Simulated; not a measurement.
The system is GdZn.

```xyz
2
Lattice="3.6180 0.0000 0.0000 0.0000 3.6180 0.0000 0.0000 0.0000 3.6180" Properties=species:S:1:pos:R:3 pbc="T T T"
Gd    0.0000    0.0000    0.0000
Zn    1.8090    1.8090    1.8090
```

Alike in all runs: program unnamed; functional PBEsol; potentials or basis built-in PAW; cutoff 420 eV (not typed: the program's choice for these potentials); k mesh 7 × 7 × 7; occupations fermi-dirac, width 0.05 eV.

Starts and where they ended:

| start | free energy over the lowest (meV/atom) | net moment (μB) | site or absolute moments (μB) | gap |
| --- | --- | --- | --- | --- |
| collinear spin, ferromagnetic start of up to 8.5 μB | 0.0 | 7.43 | Gd +7.12; Zn +0.03 | none (metal or under the smearing width) |
| collinear spin, random start of up to 6.43 μB | 0.0 | -7.43 | Gd -7.12; Zn -0.03 | none (metal or under the smearing width) |
| no spin polarisation | 3629.6 | - | - | none (metal or under the smearing width) |
| collinear spin, ferromagnetic start of up to 7 μB | 0.0 | 7.43 | Gd +7.12; Zn +0.03 | none (metal or under the smearing width) |

Allowing spin polarisation gains 3630 meV/atom. A still lower state may exist.

Caveats: without U or exact exchange the f levels are misplaced, which can close gaps and shift moments and volumes; spin-orbit coupling is left out, which moves the levels of the heavy elements (some runs).

Timing: 4 timed runs behind this (PBEsol single point; inputs of 2 atoms) took 1.1 to 3.4 s of wall time each, on 2 threads of Arm Neoverse V2. Launch command: `dft run input.yaml --threads 2 --pin off --max-ram 5632MiB --backend cpu --events-out ev --progress --plain --runs-dir out`. The hosts were shared, so the times are rough. The program was a development build.
